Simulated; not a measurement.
**How much do the gradients of P2O3 depend on the method?**

Cell: a computed structure from the Materials Project (it need not be an observed phase), taken as it stands.

```cif
data_structure
_symmetry_space_group_name_H-M 'P 1'
_symmetry_Int_Tables_number 1
_cell_length_a 6.6612
_cell_length_b 8.4871
_cell_length_c 7.1844
_cell_angle_alpha 90.000
_cell_angle_beta 108.352
_cell_angle_gamma 90.000
_cell_volume 385.50
loop_
_atom_site_label
_atom_site_type_symbol
_atom_site_fract_x
_atom_site_fract_y
_atom_site_fract_z
_atom_site_occupancy
P1 P 0.74853 0.92486 0.86531 1
P2 P 0.25147 0.42486 0.13468 1
P3 P 0.25147 0.07514 0.13468 1
P4 P 0.74853 0.57514 0.86531 1
P5 P 0.63852 0.25000 0.35924 1
P6 P 0.36148 0.75000 0.64076 1
P7 P 0.26036 0.25000 0.49570 1
P8 P 0.73964 0.75000 0.50430 1
O9 O 0.18123 0.25000 0.02984 1
O10 O 0.81877 0.75000 0.97016 1
O11 O 0.81126 0.90076 0.66024 1
O12 O 0.18874 0.40076 0.33976 1
O13 O 0.18874 0.09924 0.33976 1
O14 O 0.81126 0.59924 0.66024 1
O15 O 0.48654 0.90070 0.77763 1
O16 O 0.51346 0.40070 0.22237 1
O17 O 0.47880 0.75000 0.46740 1
O18 O 0.52120 0.25000 0.53260 1
O19 O 0.48654 0.59930 0.77763 1
O20 O 0.51346 0.09930 0.22237 1
```

Atoms are numbered from 1 in the order listed; like atoms form one site, named after its first atom.

First run. Computed with an electronic-structure code: DFT, PBE, plane waves and PAW, scalar-relativistic, 420 eV cutoff, Γ-centred 4×3×4 k-points, Fermi–Dirac smearing 0.02 eV.

```tsv
site	atom	V_zz (10²¹ V/m²)	η
P1	1	-15.94	0.00
P5	5	-15.97	0.00
P7	7	-16.07	0.01
O9	9	11.64	0.48
O11	11	11.54	0.49
O15	15	11.49	0.50
O17	17	11.51	0.50
```

Second run. The same atoms and settings, except that the functional is r2SCAN and the cutoff is 500 eV.

Q: Given the first result, estimate the second.

A: 

```json
{"site": "P1", "atom": "1", "V_zz": "-16.42", "η": "0.01", "change of V_zz": "-0.48"}
{"site": "P5", "atom": "5", "V_zz": "-16.42", "η": "0.00", "change of V_zz": "-0.45"}
{"site": "P7", "atom": "7", "V_zz": "-16.53", "η": "0.01", "change of V_zz": "-0.46"}
{"site": "O9", "atom": "9", "V_zz": "12.17", "η": "0.48", "change of V_zz": "+0.53"}
{"site": "O11", "atom": "11", "V_zz": "12.04", "η": "0.49", "change of V_zz": "+0.50"}
{"site": "O15", "atom": "15", "V_zz": "11.98", "η": "0.50", "change of V_zz": "+0.49"}
{"site": "O17", "atom": "17", "V_zz": "11.98", "η": "0.49", "change of V_zz": "+0.47"}
```

The largest change of V_zz is on O9, from 11.64 to 12.17. In per cent, |V_zz| changes by +3 on P, +4 to +5 on O (all sites that start above 0.5).

For the second run: The largest force is 0.5 eV/Å, so the atoms aren't at the calculated equilibrium and relaxing them would move these values.

Run times: of two timed runs behind this (inputs of 20 atoms), the shorter took 24 s of wall time and the longer 47 s, on one thread of AMD EPYC 9R45 (Zen 5). Launch command: `dft run input.yaml --threads 1 --pin off --max-ram 2560MiB --backend cpu --events-out ev --progress --plain --runs-dir out`. The hosts were shared with other jobs. The program was a development build.
